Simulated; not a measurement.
Input, command and steps of a relaxation.

```yaml
crystal:
  lattice:
    - [-1.6542696482, 1.6542696482, 5.842436114]
    - [1.6542696482, -1.6542696482, 5.842436114]
    - [1.6542696482, 1.6542696482, -5.842436114]
  atoms:
    - { symbol: Zr, position: [0.3395919676, 0.3395919676, 0.0] }
    - { symbol: Zr, position: [0.6604080324, 0.6604080324, 0.0] }
    - { symbol: Au, position: [0.0, 0.0, 0.0] }
basis:
  ecutwfc: 420
kpoints:
  mp_grid: { grid: [18, 18, 18] }
hamiltonian:
  xc: pbe
  dispersion: d3bj
scf:
  occupations: { method: gaussian, width: 0.1 }
output:
  forces: true
  stress: true
  eigenvalues: true
  write_density: true
  write_potential: true
  elf: true
  volumetric_format: npy
relax:
  adjacent_minimum: "off"
  f_tol: 0.005
  max_steps: 50
  cell: { stress_tol: 0.05 }
```

```bash
dft run input.yaml --threads 1 --pin off --max-ram 2560MiB --backend cpu --events-out ev --progress --plain --runs-dir out
```

Computed with DFT PBE+D3(BJ), scalar-relativistic, plane waves, PAW.

Of 5 frames 5 are shown, positions in Å and forces in eV/Å; the SCF threshold varies from step to step. Steps run on the plane waves of an earlier cell, with a Pulay correction in the pressure. The basis is chosen afresh for the last frame, the zero of the energies, and at times for earlier ones too; energy and pressure step there, also at an unchanged geometry. The mark taken_back stands on steps that the optimiser undid.

```xyz
3
Lattice="-1.6543 1.6543 5.8424 1.6543 -1.6543 5.8424 1.6543 1.6543 -5.8424" Properties=species:S:1:pos:R:3:forces:R:3 pbc="T T T" step=1 free_energy_over_end_meV_per_atom=10.78 pressure_GPa=-4.39
Zr    0.0000    0.0000    3.9681    0.0000    0.0000   -0.0063
Zr    0.0000    0.0000    7.7168    0.0000    0.0000    0.0063
Au    0.0000    0.0000    0.0000    0.0000    0.0000    0.0000
3
Lattice="-1.5986 1.5986 5.6464 1.5986 -1.5986 5.6464 1.5986 1.5986 -5.6464" Properties=species:S:1:pos:R:3:forces:R:3 pbc="T T T" step=2 free_energy_over_end_meV_per_atom=39.40 pressure_GPa=9.83 taken_back
Zr    0.0000    0.0000    3.8165    0.0000    0.0000    0.2866
Zr    0.0000    0.0000    7.4763    0.0000    0.0000   -0.2866
Au    0.0000    0.0000    0.0000    0.0000    0.0000    0.0000
3
Lattice="-1.6354 1.6354 5.7853 1.6354 -1.6354 5.7853 1.6354 1.6354 -5.7853" Properties=species:S:1:pos:R:3:forces:R:3 pbc="T T T" step=3 free_energy_over_end_meV_per_atom=-0.02 pressure_GPa=-0.47
Zr    0.0000    0.0000    3.9283    0.0000    0.0000   -0.0021
Zr    0.0000    0.0000    7.6423    0.0000    0.0000    0.0021
Au    0.0000    0.0000    0.0000    0.0000    0.0000    0.0000
3
Lattice="-1.6330 1.6330 5.7820 1.6330 -1.6330 5.7820 1.6330 1.6330 -5.7820" Properties=species:S:1:pos:R:3:forces:R:3 pbc="T T T" step=4 free_energy_over_end_meV_per_atom=-0.15 pressure_GPa=-0.01
Zr    0.0000    0.0000    3.9259    0.0000    0.0000   -0.0009
Zr    0.0000    0.0000    7.6382    0.0000    0.0000    0.0009
Au    0.0000    0.0000    0.0000    0.0000    0.0000    0.0000
3
Lattice="-1.6330 1.6330 5.7820 1.6330 -1.6330 5.7820 1.6330 1.6330 -5.7820" Properties=species:S:1:pos:R:3:forces:R:3 pbc="T T T" step=5 free_energy_over_end_meV_per_atom=0.00 pressure_GPa=-0.01
Zr    0.0000    0.0000    3.9259    0.0000    0.0000   -0.0008
Zr    0.0000    0.0000    7.6382    0.0000    0.0000    0.0008
Au    0.0000    0.0000    0.0000    0.0000    0.0000    0.0000
```

It took 3.6 min on 1 thread of Arm Neoverse V2 (shared host), peak memory 0.86 GiB.

Spin–orbit coupling is left out, which can shift energies with elements as heavy as these.